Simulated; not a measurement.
**SrZn₂Sb₂, relaxation**

The command:

```bash
dft run input.yaml --threads 1 --pin off --max-ram 2560MiB --backend cpu --events-out ev --progress --plain --runs-dir out
```

Input:

```yaml
crystal:
  lattice:
    - [2.279966, 3.949013, 0.0]
    - [-2.279966, 3.949013, 0.0]
    - [0.0, 0.0, 7.818764]
  atoms:
    - { symbol: Zn, position: [0.3333, 0.3334, 0.6311] }
    - { symbol: Zn, position: [0.6667, 0.6666, 0.3689] }
    - { symbol: Sr, position: [0.0, 0.0, 0.0] }
    - { symbol: Sb, position: [0.3333, 0.3334, 0.2688] }
    - { symbol: Sb, position: [0.6667, 0.6666, 0.7312] }
  symmetry: { tolerance: 0.0003 }
kpoints:
  mp_grid: { grid: [5, 5, 3], shift: [0, 0, 0] }
magnetization:
  spin_polarized: false
scf:
  occupations: { method: fermi_dirac }
  convergence: { dr2_threshold: 1.0e-05 }
hamiltonian:
  pseudopotentials: { kind: paw }
  xc: revpbe
basis:
  ecutwfc: "700 eV"
output:
  forces: true
  stress: true
  eigenvalues: true
relax:
  max_steps: 40
  cell: {}
```

Origin of the cell: a database entry, scaled a little.

The smearing width isn't typed, so it takes its default of 0.1 eV.

Output (shortened):

```
SCF iter   1: F=—  HF=-23178.616869 eV  Δρ=2.55e-3  dr2=8.59e-3
SCF iter   2: F=—  HF=-23178.617658 eV  Δρ=1.02e-3  dr2=2.10e-3
SCF iter   3: F=—  HF=-23178.617869 eV  Δρ=8.26e-4  dr2=1.26e-3
SCF iter   4: F=—  HF=-23178.618052 eV  Δρ=4.68e-4  dr2=4.14e-4
SCF iter   5: F=—  HF=-23178.617983 eV  Δρ=1.94e-4  dr2=1.36e-4
SCF iter   6: F=—  HF=-23178.618010 eV  Δρ=6.19e-5  dr2=1.44e-5
SCF iter   7: F=-23178.618019 eV  HF=-23178.618017 eV  Δρ=2.88e-5  dr2=3.56e-6
relax step   1: F+E_penalty+E_count = -23178.618019 eV  Δ(F+E_penalty+E_count) = +0.000e0 eV  max|allowed force component| = 8.442e-2 eV/Å  Δτ_max = 0.0000 Å  P = +0.844 GPa  Ω = 140.794 Å³  (7 SCF iters, accepted)
relax step   2: F+E_penalty+E_count = -23178.632610 eV  Δ(F+E_penalty+E_count) = -1.459e-2 eV  max|allowed force component| = 4.511e-2 eV/Å  Δτ_max = 0.0317 Å  P = -0.223 GPa  Ω = 144.760 Å³ […]
relax step   3: F+E_penalty+E_count = -23178.633686 eV  Δ(F+E_penalty+E_count) = -1.076e-3 eV  max|allowed force component| = 6.564e-3 eV/Å  Δτ_max = 0.0103 Å  P = -0.042 GPa  Ω = 143.948 Å³ […]
relax step   4: F+E_penalty+E_count = -23178.633720 eV  Δ(F+E_penalty+E_count) = -3.340e-5 eV  max|allowed force component| = 1.772e-3 eV/Å  Δτ_max = 0.0008 Å  P = +0.001 GPa  Ω = 143.795 Å³ […]
relax step   5: F+E_penalty+E_count = -23178.633725 eV  Δ(F+E_penalty+E_count) = -5.885e-6 eV  max|allowed force component| = 1.692e-3 eV/Å  Δτ_max = 0.0000 Å  P = +0.002 GPa  Ω = 143.795 Å³  stress off target by 5.96e-3 GPa […]
SCF 5 converged in 2 iterations: F = -23178.633725 eV  dr2 = 1.36e-6
basis re-selected at this cell: Δ(F+E_penalty+E_count) = -5.885e-6 eV, ΔP = +0.001 GPa vs the last step (what re-selecting the basis moved, of the pressure what is left beyond the Pulay corre […]
SCF converged after 2 iterations
Free energy (F): -23178.633725 eV
Harris-Foulkes:  -23178.633718 eV  (|F-HF|=7.62e-6)
Internal energy: -23178.622644 eV  (E = F + TS)
E sigma→0 (E₀):  -23178.628185 eV
Entropy (-TS):   -0.011081 eV (-2.216 meV/atom)
[… 20 lines left out …]
  atom   3  Sr     0.000000    -0.000000     0.000000
  atom   4  Sb     0.000000     0.000000    -0.001468
  atom   5  Sb    -0.000000     0.000000     0.001468
  max |Σ_I F_I| component: 0.0 eV/Å
--- Stress (GPa, compression-positive) ---
        0.005963      -0.000000       0.000000
       -0.000000       0.005963       0.000000
        0.000000       0.000000      -0.005824
  P = ⅓ Tr σ = 0.0020 GPa (0.020 kbar)
--- Relaxed structure (4 steps of the walk, 4 accepted, 1 SCFs on fresh bases) ---
  F+E_penalty+E_count = -23178.633725 eV   max|allowed force component| = 1.692e-3 eV/Å   (the final SCF, on the basis selected at the relaxed cell)
```

Caveats: forces of this functional can be a tenth off on datasets made under PBE; no spin-orbit coupling, though heavy elements are present; settings drawn outside the advised range, so the result may not be the system's; the SCF threshold is loose for forces; the SCF threshold is looser than advised for a stress; the k mesh is coarse if the cell is a metal; the relaxation held the start's symmetry, so the end may be a saddle point.

It ran for 27 s on 1 thread of Intel(R) Xeon(R) 6975P-C (Granite Rapids), with other jobs on the host, peak memory 0.66 GiB, from the program's own first density.
